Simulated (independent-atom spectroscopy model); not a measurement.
**CdSe₂O₅: photoelectron survey**

Material: CdSe₂O₅, density 4.884 g/cm³ (from a cell in the Crystallography Open Database). Simulated survey. Each area is atoms × Dirac-Hartree-Slater cross section × dipole angular factor (unpolarised light) × TPP-2M mean free path, with flat transmission and tabulated elemental binding energies, so there are no chemical shifts. The TPP-2M gap parameter is set to 0, which shortens the paths if the solid is an insulator. Listed are full shells bound by more than 14 eV, with kinetic energy above 150 eV and area above 1 % of the strongest (a doublet is listed only if both partners pass the cuts on binding and kinetic energy, and then whole if its stronger partner passes 1 %); Auger lines and the 2s levels of N, O and F are left out, and shallow levels are bands in real solids.

Input settings:

```yaml
task: "xps"
elements: ["Cd", "Se", "O"]
counts: [1, 2, 5]
density: 4.884   # g/cm^3
photon_energy: 1486.7   # eV
source_analyser_angle: 90   # deg
valence_electrons: 54
tpp_gap_parameter: 0.0   # eV
```

Conditions: photon energy 1486.7 eV, 90° between source and analyser.

```
binding energy (eV)  assignment  relative intensity
               54.6    Se 3d5/2                21.3
               55.5    Se 3d3/2                14.7
               63.9       Cd 4p                19.9
              109.8       Cd 4s                 6.3
              160.7    Se 3p3/2                49.2
              166.5    Se 3p1/2                25.4
              229.6       Se 3s                24.4
              405.2    Cd 3d5/2                77.3
              411.9    Cd 3d3/2                53.3
              532.0        O 1s               100.0
              618.4    Cd 3p3/2                51.4
              652.6    Cd 3p1/2                24.6
              772.0       Cd 3s                17.4
```

Task: How do the shares of the listed intensity compare with the atomic fractions?

Result: Cd: 51.6 % of the intensity, 12.5 % of the atoms; Se: 27.8 % of the intensity, 25.0 % of the atoms; O: 20.6 % of the intensity, 62.5 % of the atoms. Subshell cross sections and mean free paths differ from peak to peak.
